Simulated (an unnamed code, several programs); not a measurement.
A 7-atom cell of Ba2ZrO4 started from a crystallographic database, relaxed with r2SCAN in the unnamed code (plane waves, PAW): the symmetry is I4/mmm (No. 139, tetragonal); conventional cell a = 4.196 Å, c = 13.474 Å, 16.94 Å³ an atom. Ba is surrounded by 9 O at 2.63–2.97 Å; Zr is surrounded by 6 O at 2.10–2.12 Å; O is surrounded by 1 Zr at 2.12 Å and 5 Ba at 2.63–2.97 Å; O is surrounded by 2 Zr at 2.10 Å and 4 Ba at 2.89 Å. The cell was then scaled with its shape and fractional coordinates held, which makes it stiffer than a relaxed compression. No spin polarisation and no zero-point or thermal motion.

| V (Å³/atom) | E (meV/atom) |
| --- | --- |
| 15.928 | 27.26 |
| 16.945 | 0.00 |
| 17.453 | 5.77 |
| 17.961 | 21.93 |

**Question.** Pass a cubic E = c₀ + c₁u + c₂u² + c₃u³, with u = V − 17.072 Å³, through these points.

**Answer.** c₀ = 0.36, c₁ = +5.818, c₂ = 22.882, c₃ = -2.4073 (meV and Å³).

**Question.** Where is the minimum, and what bulk modulus follows?

**Answer.** dE/du = 0 at u = -0.125, so V₀ = 16.95 Å³. B = V₀ d²E/dV² = 16.95 × (2c₂ + 6c₃u) = 16.95 × 47.565 = 806 meV/Å³, and 1 meV/Å³ is 0.16022 GPa: 129 GPa. A third-order Birch-Murnaghan fit to all five points gives 16.95 Å³ and 128 GPa.

**Question.** Predict the energy and the pressure at the withheld volume, 16.436 Å³.

**Answer.** With u = -0.636: E ≈ 6.53 meV and P = −dE/dV ≈ +4.20 GPa. The run gives 6.45 meV and, from its stress, +4.17 GPa.

Timing: 5 of the runs behind this (r2SCAN single point; inputs of 7 atoms) took 14 to 17 s of wall time each (median 16 s), on 2 threads of Arm Neoverse V2. Launch command: `dft run input.yaml --threads 2 --pin off --max-ram 3686MiB --backend cpu --events-out ev --progress --plain --runs-dir out`. The hosts were shared, and the unnamed code was a development build.
